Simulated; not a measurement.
NaHfPCO7 — ¹⁷O NMR of the central transition

Cell: a Materials Project structure (computed, not necessarily an observed phase), atoms as given.

```
Na Hf P C O
1.0
     5.55524    0.00000    0.00000
     0.00000    6.65554    0.00000
    -0.38058    0.00000    9.30025
Na Hf P C O
2 2 2 2 14
Direct
  0.24081 0.50638 0.79640
  0.75919 0.00638 0.20360
  0.79090 0.23331 0.65743
  0.20910 0.73331 0.34257
  0.72442 0.74004 0.56124
  0.27558 0.24004 0.43877
  0.72334 0.26574 0.92631
  0.27666 0.76574 0.07369
  0.31285 0.75321 0.94432
  0.94052 0.26336 0.86793
  0.54792 0.27598 0.82215
  0.77930 0.92630 0.65574
  0.80029 0.55008 0.64487
  0.13209 0.25605 0.57863
  0.45145 0.73171 0.51767
  0.54855 0.23171 0.48233
  0.86791 0.75605 0.42137
  0.19971 0.05008 0.35513
  0.22070 0.42630 0.34426
  0.45209 0.77597 0.17785
  0.05948 0.76336 0.13207
  0.68715 0.25321 0.05568
```

Sites (sets of like atoms) are named by element and the number of their first atom in this list.

All values are calculated (DFT, PBE, plane waves and PAW, scalar-relativistic, 420 eV cutoff, Γ-centred 4×3×3 k-points, Fermi–Dirac smearing 0.02 eV), not measured.

¹⁷O has I = 5/2 and Q = -25.58 mb (Pyykkö 2018); at 9.4 T its Larmor frequency is ν₀ = 54.3 MHz. Only the quadrupole interaction is simulated: positions count from each site's isotropic chemical shift, and J coupling is left out, as are shift anisotropy and dipolar coupling, which fast spinning averages.

Task: What does the ¹⁷O spectrum (fast magic-angle spinning) show for each site?

Result: 

```tsv
site	first shell	C_Q (MHz)	η	P_Q (MHz)	δ_QIS (ppm)	breadth (kHz)
O9	1 C at 1.23 Å, 1 Na at 2.17 Å, angle 130°	8.15	0.47	8.45	-145	18.3
O10	1 C at 1.34 Å, 1 Hf at 2.11 Å, angle 93°; also 1 Na at 2.44 Å	-7.00	0.50	7.29	-108	13.6
O11	1 C at 1.35 Å, 1 Hf at 2.10 Å, 1 Na at 2.30 Å	-7.05	0.41	7.25	-107	13.4
O12	1 P at 1.54 Å, 1 Hf at 2.04 Å, angle 144°	-5.87	0.06	5.87	-70.2	8.32
O13	1 P at 1.53 Å, 1 Hf at 2.11 Å, angle 148°; also 1 Na at 2.79 Å	-5.96	0.15	5.98	-72.9	8.84
O14	1 P at 1.56 Å, 1 Hf at 2.07 Å, angle 143°; also 1 Na at 2.67 Å	-6.06	0.20	6.10	-75.8	9.29
O15	1 P at 1.55 Å, 1 Hf at 2.07 Å, angle 143°; also 1 Na at 3.26 Å	-5.77	0.29	5.86	-69.9	8.69
```

δ_QIS = −(ν_Q²/30ν₀²)[I(I+1) − 3/4](1 + η²/3) × 10⁶ ppm with ν_Q = 3|C_Q|/[2I(2I−1)]; it falls as 1/B₀² in ppm, and the breadth as 1/B₀ in kHz.

The broadest static pattern spans 54 kHz. The table holds for spinning faster than that; slower spinning leaves sidebands.

At O12, O13, O14 and O15 V_zz points along the shorter of its two bonds, to P (within 6°) in each case. At O10 V_zz points along the shorter of its two bonds, to C (within 8°). At O11 V_zz points along its shortest bond, to C (within 8°).

The largest force is 0.6 eV/Å, so the atoms aren't at the calculated equilibrium and relaxing them would move these values. Without spin–orbit coupling the gradients at and beside Hf can be off by some per cent, at some sites by more.

The run behind this (22 atoms in its input) took 90 s of wall time on one thread of AMD EPYC 7R43 (Zen 3). Launch command: `dft run input.yaml --threads 1 --pin off --max-ram 2560MiB --backend cpu --events-out ev --progress --plain --runs-dir out`. The host was shared, and the program was a development build.
